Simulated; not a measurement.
Input for the program (plane-wave DFT, PAW):

```yaml
crystal:
  lattice:
    - [0.0, 2.96424, 2.96424]
    - [2.96424, 0.0, 2.96424]
    - [2.96424, 2.96424, 0.0]
  atoms:
    - { symbol: "Y", position: [0.0, 0.0, 0.0] }
    - { symbol: Se, position: [0.5, 0.5, 0.5] }
basis:
  ecutwfc: 420
kpoints:
  mp_grid: { grid: [12, 12, 12] }
hamiltonian:
  xc: pbe
scf:
  occupations: { method: gaussian, width: 0.1 }
output:
  forces: true
  stress: true
  eigenvalues: true
```

Launched with
```bash
dft run input.yaml --threads 1 --pin off --max-ram 1331MiB --backend cpu --events-out ev --progress --plain --runs-dir out
```

Theory: DFT PBE, scalar-relativistic, plane waves, PAW.

Part of what the program printed, abridged (iterations and final results):

```
SCF iter   1: F=—  HF=-9321.240640 eV  |F-HF|=—  |Δ(HF+E_count)|=         —  Δρ=8.09e-4  dr2=1.53e-4  ethr=1.77e-3  ⟨swp⟩=6.0  Hψ=5823  notcnv=0
SCF iter   2: F=—  HF=-9321.239420 eV  |F-HF|=—  |Δ(HF+E_count)|=   1.22e-3  Δρ=5.75e-4  dr2=2.03e-4  ethr=5.65e-7  ⟨swp⟩=2.8  Hψ=2979  notcnv=0
SCF iter   3: F=—  HF=-9321.239402 eV  |F-HF|=—  |Δ(HF+E_count)|=   1.79e-5  Δρ=3.53e-4  dr2=7.31e-5  ethr=5.65e-7  ⟨swp⟩=2.2  Hψ=1686  notcnv=0
SCF iter   4: F=—  HF=-9321.239402 eV  |F-HF|=—  |Δ(HF+E_count)|=   8.12e-7  Δρ=7.17e-5  dr2=1.50e-6  ethr=2.71e-7  ⟨swp⟩=2.0  Hψ=1604  notcnv=0
SCF iter   5: F=—  HF=-9321.239402 eV  |F-HF|=—  |Δ(HF+E_count)|=   4.65e-8  Δρ=3.75e-5  dr2=4.72e-7  ethr=5.54e-9  ⟨swp⟩=2.0  Hψ=2251  notcnv=0
SCF iter   6: F=-9321.239402 eV  HF=-9321.239402 eV  |F-HF|=1.32e-8  |Δ(HF+E_count)|=   2.59e-8  Δρ=8.46e-6  dr2=4.03e-8  ethr=3.70e-10  ⟨swp⟩=3.6  Hψ=4847  notcnv=0
SCF 1 converged in 6 iterations: F = -9321.239402 eV  dr2 = 4.03e-8
SCF converged after 6 iterations
Free energy (F): -9321.239402 eV
Harris-Foulkes:  -9321.239402 eV  (|F-HF|=1.32e-8)
Internal energy: -9321.235463 eV  (E = F + TS)
E sigma→0 (E₀):  -9321.237432 eV
Entropy (-TS):   -0.003939 eV (-1.970 meV/atom)
Fermi energy:    11.528926 eV
--- Per-component energies (eV) ---
  E_band       = -468.920835
  E_kinetic    = 423.877237
  E_local      = -3023.663630  (includes V_loc(G=0)·N_el)
  E_nonlocal   = -546.333312
  E_hartree    = 1404.915759
  E_xc         = -278.366183
  E_vxc        = -298.476213  (∫ρ·V_xc dr)
  E_paw        = -4736.657490  (= ΣΔE_a)
  E_vpaw       = 165.847066  (= ΣTr[D̂ρ^β])
  E_aug_tail   = -0.000582  (compensation charges beyond the density's cutoff)
  E_ewald      = -2565.007261
  E_smearing   = -0.003939  (= −TS)
--- Forces (eV/Å), atoms counted from 1 ---
  atom   1  Y      0.00000000     0.00000000     0.00000000
  atom   2  Se     0.00000000     0.00000000     0.00000000
--- Stress (GPa, compression-positive) ---
       -5.346551       0.000000       0.000000
        0.000000      -5.346551       0.000000
        0.000000       0.000000      -5.346551
  P = ⅓ Tr σ = -5.3466 GPa (-53.466 kbar)
--- Band table (eV; the first three rows and the last of 72) ---
  k-point 0: bands = ["-37.4887", "-37.4887", "-37.4799", "-37.4799", "-37.4799", "-32.4778", "-12.4252", "-12.4252", "-12.4252", "-3.3446", "8.4433", "8.4433", "8.4433", "11.3614", "11.3614", "11.3614", "11.6117", "12.0241"]
  k-point 1: bands = ["-37.4887", "-37.4887", "-37.4799", "-37.4799", "-37.4799", "-32.4772", "-12.4375", "-12.4260", "-12.4260", "-3.2962", "8.0158", "8.2703", "8.2703", "11.4041", "11.4758", "11.4758", "12.0736", "12.2920"]
  k-point 2: bands = ["-37.4887", "-37.4887", "-37.4799", "-37.4799", "-37.4799", "-32.4755", "-12.4710", "-12.4282", "-12.4282", "-3.1612", "7.1732", "7.8869", "7.8869", "11.4743", "11.7693", "11.7693", "12.9952", "12.9952"]
  k-point 71: bands = ["-37.4890", "-37.4887", "-37.4798", "-37.4798", "-37.4797", "-32.4651", "-12.5168", "-12.5168", "-12.4874", "-2.6994", "6.5636", "6.5882", "6.5882", "12.2383", "12.2383", "13.4489", "13.9004", "14.2604"]
```

Self-consistency was reached.

Spin polarisation was left out, and a magnetic state may lie lower.

Run time: the PBE single point behind this (2 atoms in its input) took 3.4 s (wall time) on one thread (processor not recorded). The program was a development build.
